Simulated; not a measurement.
# CuO under changes of volume

One of the cells (11.053 Å³/atom); the others are scaled copies at fixed shape and fractional positions:

```
Cu O
1.0
     1.99097   -2.15355    0.00000
     1.99097    2.15355    0.00000
     0.00000    0.00000    5.15593
Cu O
2 2
Direct
  0.50000 0.00000 0.00000
  0.00000 0.50000 0.50000
  0.50000 0.50000 0.25000
  0.50000 0.50000 0.75000
```

Measurements of this composition are mostly on another form, of space group No. 15.

- Program: an electronic-structure code
- Functional: PBE
- Potentials or basis: all-electron LAPW, scalar-relativistic
- Cutoff: 439 eV (chosen from the basis error)
- Basis error allowed: 0.001 eV/atom
- k mesh: 9 × 9 × 5
- Occupations: fermi-dirac, width 0.05 eV
- Spin: no spin polarisation

| volume (Å³/atom) | energy over the lowest point (meV/atom) | pressure (GPa) |
| --- | --- | --- |
| 10.390 | 27.93 | 12.7 |
| 10.611 | 13.34 | 8.5 |
| 10.832 | 4.22 | 4.8 |
| 11.053 | 0.00 | 1.4 |
| 11.274 | 0.16 | -1.6 |
| 11.496 | 4.22 | -4.2 |
| 11.717 | ? | ? |

Q: What does the run at 11.717 Å³/atom give?

A: Energy over the lowest point 11.76 meV/atom; pressure -6.6 GPa.

Worked out: A Birch-Murnaghan fit of order 3 (a polynomial in V^(-2/3)) to the other rows has its minimum at 11.15 Å³/atom with B0 = V·E''(V) = 151 GPa and B' = 4.7 at fixed shape and positions, which overstates the stiffness. It gives 11.76 meV/atom at 11.717 Å³/atom, against the run's 11.76, and -dE/dV = -6.6 GPa, against -6.6.

Energies are extrapolated to zero smearing.

Caveats: the run has no spin polarisation.

Timing: 7 timed runs behind this (PBE single point; inputs of 4 atoms) took 24 to 29 s of wall time each (median 24 s), on 2 threads of Arm Neoverse V2. Launch command: `dft run input.yaml --threads 2 --pin off --max-ram 6144MiB --backend cpu --events-out ev --progress --plain --runs-dir out`. The hosts were shared, and the program was a development build.
